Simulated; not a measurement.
The system is ScPt3.

```
CELL_PARAMETERS angstrom
3.95800 0.00000 0.00000
0.00000 3.95800 0.00000
0.00000 0.00000 3.95800
ATOMIC_POSITIONS crystal
Pt 0.50000 0.50000 0.00000
Pt 0.50000 0.00000 0.50000
Pt 0.00000 0.50000 0.50000
Sc 0.00000 0.00000 0.00000
```

```yaml
Program: an electronic-structure code
Task: single point
Functional: PBE
Potentials_or_basis: built-in PAW
Cutoff: "420 eV (not typed: the program's choice for these potentials)"
k_mesh: 7 × 7 × 7
Occupations: fermi-dirac, width 0.05 eV
Spin: no spin polarisation
```

On this cell: pressure 7.6 GPa; largest force zero by symmetry; band gap on the k mesh none (metal or under the smearing width).

The same run follows on a disturbed copy (atoms moved at random, drawn with an rms of 0.05 Å):

```
CELL_PARAMETERS angstrom
3.95800 0.00000 0.00000
0.00000 3.95800 0.00000
0.00000 0.00000 3.95800
ATOMIC_POSITIONS crystal
Pt 0.50668 0.50433 0.00863
Pt 0.49952 0.00163 0.50626
Pt 0.00391 0.49655 0.49019
Sc 0.00326 0.98886 0.00329
```

Q: What does the disturbed cell give?

A: The energy (extrapolated to zero smearing) moves by +9.9 meV/atom; pressure 8.1 GPa; largest force 0.735 eV/Å; band gap on the k mesh none (metal or under the smearing width).

Forces on the atoms (eV/Å):
```
Pt  -0.142 -0.330 -0.576
Pt   0.187 -0.080 -0.002
Pt  -0.043  0.022  0.733
Sc  -0.003  0.388 -0.156
```

Stress tensor (GPa, compression positive):
```
 8.23  0.00  0.11
 0.00  7.92 -0.14
 0.11 -0.14  8.01
```

Of two timed runs behind this (PBE single point; inputs of 4 atoms), the shorter took 1.3 s of wall time and the longer 16 s, on 2 threads of Arm Neoverse V1. Launch command: `dft run input.yaml --threads 2 --pin off --max-ram 5120MiB --backend cpu --events-out ev --progress --plain --runs-dir out`. The hosts were shared, and the program was a development build.
